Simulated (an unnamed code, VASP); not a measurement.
MgTe: VASP beside the unnamed code

```
CELL_PARAMETERS angstrom
0.00000 2.97240 2.97240
2.97240 0.00000 2.97240
2.97240 2.97240 0.00000
ATOMIC_POSITIONS crystal
Mg 0.00000 0.00000 0.00000
Te 0.50000 0.50000 0.50000
```

The cell comes from a database or a generator and needn't be the stable form of this composition.

Alike in both runs: task single point; functional PBE; k mesh 6 × 6 × 6; occupations gaussian, width 0.1 eV; no spin polarisation.

```csv
,VASP,unnamed code
version,VASP 6.6.1,unnamed code
potentials or method,"VASP PAW PBE potentials, release 64 (Mg, Te)","scalar-relativistic, plane waves, PAW"
plane-wave cutoff (eV),520,420
valence electrons in the cell,8,26
```

VASP gave:

```
gap on the k mesh at the Fermi level (eV) : 0.43
least direct gap on the mesh (eV)         : 2.19
pressure (GPa)                            : 0.7
```

Q: What did the unnamed code give for the same quantities?

A: gap on the k mesh at the Fermi level (eV): 0.45; least direct gap on the mesh (eV): 2.20; pressure (GPa): 0.8.

The two sets of potentials don't hold the same shells in valence.

Caveats: spin-orbit coupling is left out, which moves the levels of the heavy elements. A k mesh can miss the band edges. Expect the measured gap to be larger: semilocal functionals such as PBE lack the derivative discontinuity.

Cost of the runs:

|  | VASP | unnamed code |
| --- | --- | --- |
| wall time | not given | 1.7 s |
| run on | 1 core | 2 threads |
| processor | Intel Xeon 6975P-C (Granite Rapids) | Arm Neoverse V1 |
| launch command | `mpirun -np 1 vasp_std > vasp.out` | `dft run input.yaml --threads 2 --pin off --max-ram 5120MiB --backend cpu --events-out ev --progress --plain --runs-dir out` |

Each run was timed once on a shared host, so it is rough. A run may also have computed things that aren't shown. The unnamed code was a development build. These times show the scale of the cost.
